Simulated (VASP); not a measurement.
## DyN under changes of volume

One of the cells (15.046 Å³/atom); the others are scaled copies at fixed shape and fractional positions:

```xyz
2
Lattice="0.0000 2.4687 2.4687 2.4687 0.0000 2.4687 2.4687 2.4687 0.0000" Properties=species:S:1:pos:R:3 pbc="T T T"
Dy    0.0000    0.0000    0.0000
N     2.4687    2.4687    2.4687
```

| Property | Result |
| --- | --- |
| Program | VASP 6.6.1 |
| Functional | PBE |
| Potentials or basis | VASP PAW PBE potentials, release 64 (Dy, N) |
| Cutoff | 520 eV |
| k mesh | 9 × 9 × 9 |
| Occupations | fermi-dirac, width 0.05 eV |
| Spin | collinear spin, ferromagnetic start |
| Starting moments | [5.0, 0.0] μB |

| volume (Å³/atom) | energy over the lowest point (meV/atom) | pressure (GPa) | moment (μB per cell) |
| --- | --- | --- | --- |
| 13.866 | 156.09 | 6.1 | 5.02 |
| 14.161 | ? | ? | ? |
| 14.456 | 0.00 | 2.1 | 5.01 |
| 15.046 | 3.51 | -3.6 | 5.01 |
| 15.341 | 12.58 | -6.0 | 5.01 |
| 15.636 | 25.78 | -8.1 | 5.00 |

Task: What does the run at 14.161 Å³/atom give?

Result: Energy over the lowest point 6.54 meV/atom; pressure 5.4 GPa; moment 5.01 μB per cell.

The energies don't lie on one smooth curve, so no fit is given. The run at 13.866 Å³/atom lies farthest off, from a change of basis, grid or state.

Energies are extrapolated to zero smearing.

Caveats: the magnetic or orbital state may not be the lowest; without U or exact exchange the f levels are misplaced, which can close gaps and shift moments and volumes.

Time and hardware: 6 timed runs behind this (PBE equation of state; inputs of 2 atoms) took 4.2 to 5.3 min of wall time each (median 4.4 min), on one MPI rank of Intel Xeon Platinum 8488C (Sapphire Rapids). Launch command: `mpirun -np 1 vasp_std > vasp.out`. The hosts were shared with other jobs.
